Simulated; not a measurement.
## InP with Ba replacing In — gradients around a point defect

Defect: Ba replacing In, cell charge -1, 54 atoms; a supercell of InP (zinc blende type, F-43m) built from an entry of the Crystallography Open Database (COD), with the ions relaxed around the defect (PBE).

Space group F-43m (No. 216); a = 17.5830 Å.

```
site  Wyckoff  site symmetry       x       y       z
  Ba       4a           -43m  0.0000  0.0000  0.0000
 In2      48h            ..m  0.1682  0.9994  0.1682
 In5      16e            .3m  0.3331  0.8331  0.1669
 In9      16e            .3m  0.6665  0.6665  0.3335
In15      24f           2.mm  0.5000  0.6671  0.5000
 P28      16e            .3m  0.0944  0.9056  0.0944
 P29      24g           2.mm  0.2500  0.9167  0.2500
 P33      48h            ..m  0.5835  0.7503  0.4165
 P41      16e            .3m  0.4166  0.5834  0.4166
 P54       4c           -43m  0.7500  0.2500  0.7500
```

One atom of each set is listed; the run and its k-mesh use a cell of 54 atoms with edges of 12.43, 12.43, 12.43 Å.

The numbers come from a DFT calculation (PBE, plane waves and PAW, scalar-relativistic, 420 eV cutoff, Γ-centred 2×2×2 k-points, Fermi–Dirac smearing 0.01 eV, cell charge -1).

Conventions: |V_zz| ≥ |V_yy| ≥ |V_xx|, η = (V_xx − V_yy)/V_zz, C_Q = eQV_zz/h.

Moments used: Q(137Ba) = 236.0 mb; Q(115In) = 772.0 mb. A dash for C_Q marks nuclei without such a moment.

Problem. What gradients do the nuclei at and around the defect feel?

Solution. The run is not spin-polarised.

| site | atoms alike | distance (Å) | to the next image (Å) | V_zz (10²¹ V/m²) | η | C_Q (MHz) |
| --- | --- | --- | --- | --- | --- | --- |
| Ba | 1 | 0.00 | 12.43 | 0.00 | – | 0 |
| P28 | 4 | 2.87 | 10.22 | -10.20 | 0.00 | – |
| In2 | 12 | 4.18 | 8.25 | 4.18 | 0.51 | 78.0 |
| P33 | 12 | 4.86 | 8.67 | 0.23 | 0.42 | – |
| In15 | 6 | 5.85 | 9.27 | -0.38 | 0.88 | -7.10 |
| P29 | 6 | 6.39 | 6.39 | -1.77 | 0.06 | – |
| In5 | 4 | 7.18 | 7.18 | 0.94 | 0.00 | 17.6 |
| P54 | 1 | 7.61 | 7.61 | 0.00 | – | – |

The nearest sites are listed, then the nearest (where missing) and the farthest of each element: 8 of 10 sites, with |V_zz| up to 0.66 on the others.

In the pure host every site is cubic and has no gradient, so all of these come from the defect and its images.

The impurity has 4 P at 2.87 Å.

The defect repeats with the cell of 54 atoms, so it feels its images. P29, In5 and P54 lie about as near to a second image as to the first, so V_zz and η there (zeros too) aren't those beside a lone defect. The relaxation keeps the site symmetry -43m of the start, so the impurity can't leave its site; a start off the site could end lower. A uniform background compensates the cell's charge. Without spin–orbit coupling (the program notes it for Ba and In) the gradients can shift by some per cent, and by up to a factor of two as the program warns. With a gap of 0.5 eV on this mesh, small gradients can still move by 0.1 × 10²¹ V/m² or more as the k-mesh gets denser. Where η is near 1 the sign of V_zz means little.

Timing: a run of the calculation behind this (54 atoms in its input) took 1.8 min on 4 threads of Arm Neoverse V2, with a peak memory of 6.3 GiB. The command was `dft run input.yaml --threads 4 --pin off --max-ram 8192MiB --backend cpu --events-out ev --progress --plain --runs-dir out`. The machine was shared, and the program was a development build.
